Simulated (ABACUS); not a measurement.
# Ga (I4/mmm) in ABACUS: reference runs, part 2 of 2

ABACUS 3.10.1. The steps go on from the part before.

### Step 6. Equation of state, PBE, 18.07 Å³/atom (volume scaled by 1.02)

INPUT

```
INPUT_PARAMETERS
suffix              Ga
calculation         scf
basis_type          pw
pseudo_dir          ./
symmetry            1
dft_functional      pbe
ecutwfc             81
pseudo_rcut         10
nspin               1
nbands              11
ks_solver           dav
smearing_method     fd
smearing_sigma      0.00367493
scf_thr             1e-08
scf_nmax            100
mixing_type         broyden
mixing_beta         0.7
cal_force           1
cal_stress          1
kpar                4
```

STRU

```
ATOMIC_SPECIES
Ga 69.7230 Ga.upf

LATTICE_CONSTANT
1.8897261246

LATTICE_VECTORS
-1.3935671902 1.3935671902 2.3265304007
1.3935671902 -1.3935671902 2.3265304007
1.3935671902 1.3935671902 -2.3265304007

ATOMIC_POSITIONS
Direct

Ga
0.0
1
0.0000000000 0.0000000000 0.0000000000 1 1 1
```

KPT

```
K_POINTS
0
Gamma
13 13 13 0 0 0
```

Potentials or basis: PseudoDojo NC SR 0.4.1 PBE standard, plane waves.

Run with:

```console
> OMP_NUM_THREADS=1 mpirun -np 4 abacus > log
```

It converged, with:

| Item | Value |
| --- | --- |
| Free energy | -2080.9073 eV |
| Pressure | 2.3 GPa |
| Band gap on the k mesh | none (metal or under the smearing width) |

### Step 7. Equation of state, PBE, 18.43 Å³/atom (volume scaled by 1.04)

INPUT is that of step 6.

STRU

```
ATOMIC_SPECIES
Ga 69.7230 Ga.upf

LATTICE_CONSTANT
1.8897261246

LATTICE_VECTORS
-1.4026165814 1.4026165814 2.3416381643
1.4026165814 -1.4026165814 2.3416381643
1.4026165814 1.4026165814 -2.3416381643

ATOMIC_POSITIONS
Direct

Ga
0.0
1
0.0000000000 0.0000000000 0.0000000000 1 1 1
```

KPT is that of step 6.

Run with:

```console
> OMP_NUM_THREADS=1 mpirun -np 4 abacus > log
```

Results (log left out):

```yaml
Free_energy: -2080.9111 eV
Pressure: 1.2 GPa
Band_gap_on_the_k_mesh: none (metal or under the smearing width)
```

### Step 8. Equation of state, PBE, 18.78 Å³/atom (volume scaled by 1.06)

INPUT is that of step 7.

STRU

```
ATOMIC_SPECIES
Ga 69.7230 Ga.upf

LATTICE_CONSTANT
1.8897261246

LATTICE_VECTORS
-1.4115506858 1.4115506858 2.3565534592
1.4115506858 -1.4115506858 2.3565534592
1.4115506858 1.4115506858 -2.3565534592

ATOMIC_POSITIONS
Direct

Ga
0.0
1
0.0000000000 0.0000000000 0.0000000000 1 1 1
```

KPT is that of step 7.

Run with:

```console
> OMP_NUM_THREADS=1 mpirun -np 4 abacus > log
```

It converged, with:

- Free energy: -2080.9126 eV
- Pressure: 0.2 GPa
- Band gap on the k mesh: none (metal or under the smearing width)

### Step 9. Equation of state, PBE

Potentials or basis: PseudoDojo NC SR 0.4.1 PBE standard, plane waves.

This step only gathers the single runs of the series.

What came out:

```
Equilibrium volume                        : 18.85 Å³/atom (rough: see the caveat)
Bulk modulus at fixed shape and positions : 49 GPa (rough)
```

Energy against volume, from the lowest point:
| volume (Å³/atom) | energy (meV/atom) |
| --- | --- |
| 16.655 | 50.76 |
| 17.010 | 34.09 |
| 17.364 | 21.22 |
| 17.718 | 11.75 |
| 18.073 | 5.29 |
| 18.427 | 1.49 |
| 18.781 | 0.00 |

Caveat: the minimum lies near or beyond the end of the volumes run; the cell was scaled at fixed shape and fractional positions, which overstates the stiffness of a crystal with free parameters, most of all of layers and chains.

### Step 10. Single point, PBE

INPUT is that of step 8.

STRU

```
ATOMIC_SPECIES
Ga 69.7230 Ga.upf

LATTICE_CONSTANT
1.8897261246

LATTICE_VECTORS
-1.3843987196 1.3843987196 2.3112238365
1.3843987196 -1.3843987196 2.3112238365
1.3843987196 1.3843987196 -2.3112238365

ATOMIC_POSITIONS
Direct

Ga
0.0
1
0.0000000000 0.0000000000 0.0000000000 1 1 1
```

KPT is that of step 8.

Potentials or basis: PseudoDojo NC SR 0.4.1 PBE standard, plane waves.

Run with:

```console
> OMP_NUM_THREADS=1 mpirun -np 4 abacus > log
```

running log:

```text
ABACUS v3.10.1

               Atomic-orbital Based Ab-initio Computation at UStc

 ------------------------------------------------------------------------------------

 READING GENERAL INFORMATION
                           global_out_dir = OUT.Ga/
                           global_in_card = INPUT
                               pseudo_dir = ./
                              orbital_dir =
                                    DSIZE = 4
                                    GSIZE = 1

 READING UNITCELL INFORMATION
                                    ntype = 1
                  lattice constant (Bohr) = 1.88973
              lattice constant (Angstrom) = 1

 READING ATOM TYPE 1
[... 317 lines left out ...]
      10        27.9518        0.00000
      11        28.4659        0.00000
[... 53 lines left out ...]
 6/49 kpoint (Cartesian) = 0.13891 0.0000 -0.083206 (1469 pws)
       1       -3.25948     0.00728266
       2       -3.23550     0.00728266
       3       -3.08319     0.00728266
       4       -2.95236     0.00728266
       5       -2.92304     0.00728266
       6        4.37877     0.00728266
       7        10.8057     0.00728266
       8        20.1055    2.30818e-75
       9        23.9179        0.00000
      10        24.2249        0.00000
      11        27.5845        0.00000

[... levels at 43 further k points ...]

------------------------------------------------------------------------------------------
 TOTAL-FORCE (eV/Angstrom)
------------------------------------------------------------------------------------------
                       Ga1         0.0000000000         0.0000000000         0.0000000000
------------------------------------------------------------------------------------------

----------------------------------------------------------------
 TOTAL-STRESS (KBAR)
----------------------------------------------------------------
        37.4512704252        -0.0000000000        -0.0000000000
        -0.0000000000        37.4512704252         0.0000000000
         0.0000000000         0.0000000000        32.7394276895
----------------------------------------------------------------
 TOTAL-PRESSURE: 35.880656 KBAR

 --------------------------------------------
 !FINAL_ETOT_IS -2080.9008079945911049 eV
 --------------------------------------------
```

stdout:

```text
ABACUS v3.10.1

               Atomic-orbital Based Ab-initio Computation at UStc

%%%%%%%%%%%%%%%%%%%%%%%%%%%%%%%%%%%%%%%%%%%%%%%%%%%%%%%%%%%%%%%%%%%%%%%%%%%%%%%%%%%%%%%%%%%%%%%%%%%%%%%%%
 Warning: the number of valence electrons in pseudopotential > 3 for Ga: [Ar] 3d10 4s2 4p1
[... 31 lines left out ...]
 TOTAL-STRESS (KBAR)
----------------------------------------------------------------
        37.4512704252        -0.0000000000        -0.0000000000
        -0.0000000000        37.4512704252         0.0000000000
         0.0000000000         0.0000000000        32.7394276895
----------------------------------------------------------------
 TOTAL-PRESSURE: 35.880656 KBAR
```

Results:

| Property | Result |
| --- | --- |
| Free energy | -2080.9008 eV |
| Pressure | 3.6 GPa |
| Band gap on the k mesh | none (metal or under the smearing width) |

### Step 11. Single point, PBE (cell strained at random at fixed volume)

INPUT is that of step 10.

STRU

```
ATOMIC_SPECIES
Ga 69.7230 Ga.upf

LATTICE_CONSTANT
1.8897261246

LATTICE_VECTORS
-1.3457430000 1.3674810000 2.2797440000
1.3853220000 -1.3814100000 2.3117950000
1.3842630000 1.4199300000 -2.2880880000

ATOMIC_POSITIONS
Direct

Ga
0.0
1
0.0001720000 0.0118810000 0.0118730000 1 1 1
```

KPT is that of step 10.

Run with:

```console
> OMP_NUM_THREADS=1 mpirun -np 4 abacus > log
```

It converged, with:

| Item | Value |
| --- | --- |
| Free energy | -2080.9008 eV |
| Pressure | 3.8 GPa |
| Band gap on the k mesh | none (metal or under the smearing width) |

Stress tensor (GPa, compression positive):
```
 4.09  0.16 -0.03
 0.16  3.91 -0.13
-0.03 -0.13  3.28
```

Levels at points of the mesh, in eV from the Fermi level:
```tsv
k point	band 2	band 3	band 4	band 5	band 6	band 7	band 8
(0.00, 0.00, 0.00)	-14.88	-14.86	-14.84	-14.70	-11.48	12.70	12.97
```

### Step 12. Summary

| task | cell | gap on the mesh (eV) | pressure (GPa) |
| --- | --- | --- | --- |
| equation of state | as given | - | - |
| single point | as given | none | 3.6 |
| single point | cell strained at random at fixed volume | none | 3.8 |

Alike in all rows: level PBE; potentials or basis PseudoDojo NC SR 0.4.1 PBE standard, plane waves; no spin polarisation; k mesh 13 × 13 × 13; cutoff (eV) 1102; smearing fermi-dirac 0.05 eV.

Caveats: the minimum lies near or beyond the end of the volumes run (some runs); the cell was scaled at fixed shape and fractional positions, which overstates the stiffness of a crystal with free parameters, most of all of layers and chains (some runs).

Absolute energies hang on the potentials; compare differences alone.
